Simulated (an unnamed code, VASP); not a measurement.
**Two plane-wave programs on TaS2**

The input INCAR:

```
  ALGO = Normal
  EDIFF = 1E-7
  EDIFFG = -0.01
  ENCUT = 600
  GGA = RE
  IBRION = 2
  ISIF = 3
  ISMEAR = -1
  IVDW = 13
  LASPH = True
  LCHARG = False
  LREAL = False
  LWAVE = False
  NELM = 100
  NSW = 40
  PREC = Accurate
  SIGMA = 0.05
```

KPOINTS

```
k-points
0
Gamma
  9 9 5
```

Contents of POSCAR:

```
TaS2
1.0
    3.3500000000      0.0000000000      0.0000000000
   -1.6750000000      2.9011851027      0.0000000000
    0.0000000000      0.0000000000      5.8600000000
Ta S
1 2
Direct
    0.0000000000      0.0000000000      0.0000000000
    0.6666666667      0.3333333333      0.7500000000
    0.3333333333      0.6666666667      0.2500000000
```

input.yaml

```yaml
crystal:
  lattice:
    - [3.35, 0.0, 0.0]
    - [-1.675, 2.9011851027, 0.0]
    - [0.0, 0.0, 5.86]
  atoms:
    - { symbol: Ta, position: [0.0, 0.0, 0.0] }
    - { symbol: S, position: [0.6666666667, 0.3333333333, 0.75] }
    - { symbol: S, position: [0.3333333333, 0.6666666667, 0.25] }
hamiltonian:
  xc: revpbe
  pseudopotentials: { kind: paw }
  dispersion: d4
kpoints:
  mp_grid: { grid: [9, 9, 5] }
scf:
  occupations: { method: fermi_dirac, width: 0.05 }
output:
  forces: true
  stress: true
  write_density: true
  write_potential: true
  elf: true
  volumetric_format: npy
relax:
  f_tol: 0.01
  max_steps: 40
  cell: { stress_tol: 0.05 }
```

Alike in both runs: task relaxation of cell and atoms; functional revPBE; dispersion D4; k mesh 9 × 9 × 5; occupations fermi-dirac, width 0.05 eV; no spin polarisation.

|  | VASP | unnamed code |
| --- | --- | --- |
| version | VASP 6.6.1 | unnamed code |
| potentials or method | VASP PAW PBE potentials, release 64 (Ta_pv, S) | unnamed-code PAW |
| plane-wave cutoff (eV) | 600 | 420 |
| valence electrons in the cell | 23 | 25 |

VASP gave:

```
gap on the k mesh at the Fermi level, each at its own relaxed structure (eV) : none
relaxed volume (Å³/atom)                                                     : 18.46
relaxed cell length with the largest relative difference (Å)                 : 5.769
energy change over the relaxation (meV/atom)                                 : -34
```

Problem. Which values does the unnamed code return?

Solution. gap on the k mesh at the Fermi level, each at its own relaxed structure (eV): none; relaxed volume (Å³/atom): 18.47; relaxed cell length with the largest relative difference (Å): 5.771; energy change over the relaxation (meV/atom): -34.

A gap of «none» marks a metal or a gap that the smearing closes. The two sets of potentials don't hold the same shells in valence.

Caveats: the PAW data sets were made with another functional, which shifts forces and pressure a little (VASP); the plane-wave basis is chosen anew once the cell has moved, so the energies of steps on either side of that aren't comparable (unnamed code); the PAW data sets come from PBE, with cores solved anew for the run's functional, which leaves a small shift of forces and pressure (unnamed code). The runs have no spin-orbit coupling, so splittings on Ta are missing.

Run times:

- unnamed code: 8.3 s of wall time on 2 threads of an Intel Xeon Platinum 8259CL (Skylake/Cascade Lake), started by `dft run input.yaml --threads 2 --pin off --max-ram 5632MiB --backend cpu --events-out ev --progress --plain --runs-dir out`.

Each time is that of a single run on a shared host, so it is rough. The unnamed code's time covers its whole relaxation, of 6 steps. The unnamed code was a development build.
